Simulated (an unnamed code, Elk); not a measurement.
Deep levels in Pa

```yaml
crystal:
  lattice:
    - [-1.97000, 1.97000, 1.62200]
    - [1.97000, -1.97000, 1.62200]
    - [1.97000, 1.97000, -1.62200]
  atoms:
    - { symbol: Pa, position: [0.00000, 0.00000, 0.00000] }
```

Conventional cell: a = 3.940 Å, b = 3.940 Å, c = 3.244 Å, α = 90.00°, β = 90.00°, γ = 90.00°. Pa (atom 1) is surrounded by 10 Pa at 3.22 to 3.24 Å.

The cell is COD entry 1537782, as deposited and not checked against the literature; nothing was relaxed.

Where the f shell is localised, expect the real compound to differ from this run without U.

All numbers below come from DFT, PBE, all-electron APW+lo, Dirac cores, scalar-relativistic bands in Elk 11.2.3 with local patches.

Numerical set-up: a Γ-centred 13×13×13 k mesh, Fermi–Dirac smearing of 0.0816 eV, R·Kmax = 8 on the mean sphere radius, lmax = 10, no spin polarisation; the unnamed code's LAPW agrees with Elk's plain run of this crystal in finding no gap (where the two part, Elk's levels and gaps are left out).

Levels are Kohn–Sham eigenvalues in eV below the Fermi level. Cores are solved by the Dirac equation on point nuclei, without Breit or QED terms; the bands are scalar-relativistic. These are initial-state values: measured binding energies are usually larger (except deep s levels of the heaviest atoms), while splittings and shifts carry over better.

Pa (sphere radius 2.81 bohr, 88.63 e inside): 1s 112792.6, 2s 20975.0, 2p1/2 20212.7, 2p3/2 16585.1, 3s 5272.7, 3p1/2 4927.6, 3p3/2 4094.2, 3d3/2 3547.8, 3d5/2 3377.8, 4s 1331.94, 4p1/2 1177.21, 4p3/2 961.16, 4d3/2 714.74, 4d5/2 674.91, 4f5/2 351.46, 4f7/2 341.19, 5s 291.58, 5p1/2 232.16, 5p3/2 181.78, 5d3/2 94.91, 5d5/2 87.44

Task: What are the spin–orbit splittings of the core shells of Pa?

Result: 2p 3627.6 eV, 3p 833.4 eV, 3d 170.0 eV, 4p 216.1 eV, 4d 39.8 eV, 4f 10.3 eV, 5p 50.4 eV, 5d 7.5 eV.

Shifts from these values (positive: deeper below the Fermi level) under changes of the run:

```csv
change,Pa 1s (eV),Pa 5d5/2 (eV)
functional revPBE,+2.47,+0.02
volume scaled by 1.06,+0.06,+0.07
volume scaled by 1.03,+0.03,+0.04
functional LDA,?,?
volume scaled by 0.97,-0.03,-0.04
volume scaled by 0.9405,-0.06,-0.07
```

Task: What belongs in the row "functional LDA", column "Pa 1s (eV)"?

Result: -83.92.

Task: What belongs in the row "functional LDA", column "Pa 5d5/2 (eV)"?

Result: -0.18.

Wall times: unnamed code, 20 s, on one thread (processor not recorded). Time covers all that its run computed. The unnamed code was a development build.
